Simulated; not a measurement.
A 4-atom cell of AgNO2 started from a crystallographic database, relaxed with r2SCAN+rVV10 in a PAW code: space group Imm2 (No. 44), orthorhombic; a = 3.159 Å, b = 6.336 Å, c = 5.114 Å in the conventional setting, 12.80 Å³ an atom. Ag is surrounded by 1 N at 2.26 Å and 6 O at 2.42–2.67 Å; N is surrounded by 2 O at 1.25 Å and 1 Ag at 2.26 Å; O is surrounded by 1 N at 1.25 Å and 3 Ag at 2.42–2.67 Å. The primitive cell holds 4 atoms in 51.18 Å³. (Simulation; spin polarisation is off.)

Computed values: PBE gives a gap of 1.12 eV and PBE0 (25 % exact exchange) 3.42 eV; one over PBE's mean ε∞ is 0.215. HSE06 (6×6×6) gives a least gap of 2.66 eV and a least direct gap of 3.15 eV.

Problem. What is the density?

Solution. The cell holds 1 Ag, 1 N, 2 O: M = 1×107.868 + 1×14.007 + 2×15.999 = 153.87 u in V = 51.18 Å³. ρ = 1.66054 × M/V = 1.66054 × 153.87/51.18 = 4.992 g/cm³, for the static r2SCAN+rVV10 lattice.

Problem. Taking the gap as linear in the share of unscreened exchange, estimate the gap of the hybrid whose share is 1/ε∞.

Solution. The slope is (3.42 − 1.12)/0.25 = 9.20 eV per unit share, so E_g ≈ 1.12 + 9.20 × 0.215 = 3.10 eV. The run with that share gives 3.08 eV (6×6×6 mesh), -0.02 eV from the straight line.

Problem. At what wavelength does absorption set in by HSE06, excitons left aside?

Solution. λ = 1239.84 eV nm/E: 466 nm for the least gap, where it needs phonons and is weak, and 394 nm for direct transitions.

The runs are scalar-relativistic, without spin-orbit coupling.

The meshes of the hybrids are coarse, so their gaps aren't converged to the digits shown.

Timing: 8 timed runs behind this (inputs of 4 atoms) needed 21 s to 6.8 min of wall time each (median 4.2 min), on 2 threads (processor not recorded). For example: PBE band structure, 25 s; r2SCAN+rVV10 relaxation, 4.1 min; PBE0 single point, 4.9 min; HSE06 single point, 4.9 min. Launch command: `dft run input.yaml --threads 2 --pin off --max-ram 2211MiB --backend cpu --events-out ev --progress --plain --runs-dir out`. The times give a sense of scale, and aren't a controlled comparison. The program was a development build.
